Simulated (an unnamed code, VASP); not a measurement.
PtS: VASP beside the unnamed code

```
Pt S
1.0
     3.56300    0.00000    0.00000
     0.00000    3.56300    0.00000
     0.00000    0.00000    6.23625
Pt S
2 2
Cartesian
  0.0000 1.7815 0.0000
  1.7815 0.0000 3.1181
  0.0000 0.0000 1.5591
  0.0000 0.0000 4.6772
```

Change from the starting cell: volume scaled by 1.06.

Alike in both runs: task single point; functional PBE; k mesh 8 × 8 × 5; occupations fermi-dirac, width 0.05 eV; no spin polarisation.

|  | VASP | unnamed code |
| --- | --- | --- |
| version | VASP 6.6.1 | unnamed code |
| potentials or method | VASP PAW PBE potentials, release 64 (Pt, S) | unnamed-code PAW |
| plane-wave cutoff (eV) | 520 | 420 |
| valence electrons in the cell | 32 | 48 |

VASP gave:

| Item | Value |
| --- | --- |
| gap on the k mesh at the Fermi level (eV) | 0.15 |
| least direct gap on the mesh (eV) | 0.15 |
| pressure (GPa) | -5.4 |
| largest component of the traceless stress (GPa) | 2.13 |

Q: What did the unnamed code give for the same quantities?

A: gap on the k mesh at the Fermi level (eV): 0.22; least direct gap on the mesh (eV): 0.22; pressure (GPa): -5.1; largest component of the traceless stress (GPa): 2.10.

The two sets of potentials don't hold the same shells in valence.

Caveats: spin-orbit coupling is left out, which moves the levels of the heavy elements; an odd mesh through Γ misses points on the zone boundary, where band edges often lie (VASP); odd divisions of the mesh miss points on the zone boundary, where band edges often lie, so the gap on the mesh can be too wide (unnamed code).

How long it took:

- unnamed code: 2.2 s of wall time on 2 threads of an Arm Neoverse V1, started by `dft run input.yaml --threads 2 --pin off --max-ram 5120MiB --backend cpu --events-out ev --progress --plain --runs-dir out`.

Each run was timed once on a shared host, so it is rough. A run may also have computed things that aren't shown. The unnamed code was a development build.
